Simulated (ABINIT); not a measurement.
A run of ABINIT 10.8.3 (patched build) is set up as follows.

The input run.abi:

```
# Datasets
ndtset 2

# Pseudopotentials
pp_dirpath "./"
pseudos "Pt.LDA_PW-JTH.xml, Sn.LDA_PW-JTH.xml"

# Structure
structure "poscar:POSCAR"
natom 4

# Plane-wave basis
ecut 22.0
pawecutdg 44.0

# Exchange and correlation
ixc 7

# SCF cycle
nstep 80

# Output
iomode 3
prteig 0
prtebands 0
prtwf 0

# Dataset 1: electrons
kptopt1 1
ngkpt1 5 5 5
nshiftk1 1
shiftk1 0.0 0.0 0.0
nband1 27
occopt1 6
tsmear1 0.1 eV
tolvrs1 1.0e-10
prtden1 1

# Dataset 2: positron in the electrons' density
positron2 1
ixcpositron2 11
getden2 1
kptopt2 0
nkpt2 1
kpt2 0.0 0.0 0.0
nband2 1
occopt2 2
occ2 1.0
posocc2 1.0
toldfe2 1.0e-7
nline2 10
nnsclo2 2
optforces2 0
optstress2 0
prtden2 0
```

POSCAR

```
SnPt3
1.0
    4.0000000000      0.0000000000      0.0000000000
    0.0000000000      4.0000000000      0.0000000000
    0.0000000000      0.0000000000      4.0000000000
Pt Sn
3 1
Direct
    0.5000000000      0.5000000000      0.0000000000  Pt
    0.5000000000      0.0000000000      0.5000000000  Pt
    0.0000000000      0.5000000000      0.5000000000  Pt
    0.0000000000      0.0000000000      0.0000000000  Sn
```

Potentials or basis: JTH PAW LDA v2.0.

Run with:

```sh
$ abinit run.abi > log 2>&1
```

Q: Predict the positron lifetime, core in the independent-particle model.

A: 110 ps.

Q: What does it give for the positron lifetime?

A: 107 ps.

Q: What does it give for the band gap on the k mesh?

A: None (metal or under the smearing width).

Q: Estimate the pressure.

A: -4.0 GPa.

Caveat: the PAW basis is incomplete for the positron. The run has no spin-orbit coupling, so splittings on Pt are missing.

Time and hardware: the ABINIT run behind this (4 atoms in its input) took 58 s on one thread of Arm Neoverse V1. The host was shared with other jobs.
